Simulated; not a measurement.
Debugging a phonon calculation by linear response of Pt, space group Fm-3m (unnamed code's Python interface).

The script, `dfpt.py`:
```python
"""Zone-centre and zone-boundary phonons of Pt by linear response."""

from pathlib import Path

import dft as az
import numpy as np

vectors = np.array([
    [0.0, 1.9609, 1.9609],
    [1.9609, 0.0, 1.9609],
    [1.9609, 1.9609, 0.0],
])
xtal = az.Lattice.of(vectors).atom("Pt", (0.0, 0.0, 0.0))

calc = (
    xtal.calculation()
    .functional("pbe")
    .basis(30 * az.bohr)
    .occupations("fermi_dirac", width=0.1)
    .kpoints(14, 14, 14)
    .phonons("dfpt", points=[(0, 0, 0), (0.5, 0, 0.5)])
)
done = calc.run(threads=1, backend="cpu", runs_dir="runs")
ph = done.phonons

for q in ph.qpoints:
    print("q =", np.round(q.q_frac, 3), "1/cm:", " ".join(f"{w:.1f}" for w in q.omega_inv_cm))
```

Running `python dfpt.py` prints:
```text
Traceback (most recent call last):
  File "dfpt.py", line 18, in <module>
    .basis(30 * az.bohr)
     ~~~~~^^^^^^^^^^^^^^
  ...
dft.errors.InputError: .basis: cutoff is an energy (a number in eV, or e.g. 30 * az.Ry), got a length: Length(angstrom=15.87531632709)
```
(Library frames cut from the traceback.)

Why does it end like this?

The fault: the cutoff is given as a length, not an energy. The correction:

```diff
--- before
+++ after
@@ -17,3 +17,3 @@
     .functional("pbe")
-    .basis(30 * az.bohr)
+    .basis(31 * az.Ry)
     .occupations("fermi_dirac", width=0.1)
```

With that change:

```console
$ python dfpt.py
q = [0. 0. 0.] 1/cm: -0.0 -0.0 0.0
q = [0.5 0.  0.5] 1/cm: 134.4 134.4 199.1
```

Notes:
- The cell isn't relaxed first, so the values belong to this volume.
- Spin-orbit coupling, which matters for elements this heavy, is left out.
- The structure is taken as given; imaginary modes can come from an unrelaxed or unstable start. Phonons of metals also depend on mesh and smearing.
- Processor time in the engine: 14 s on 1 thread of Intel(R) Xeon(R) Processor @ 2.30GHz, with other jobs on the host, peak memory 0.69 GiB.
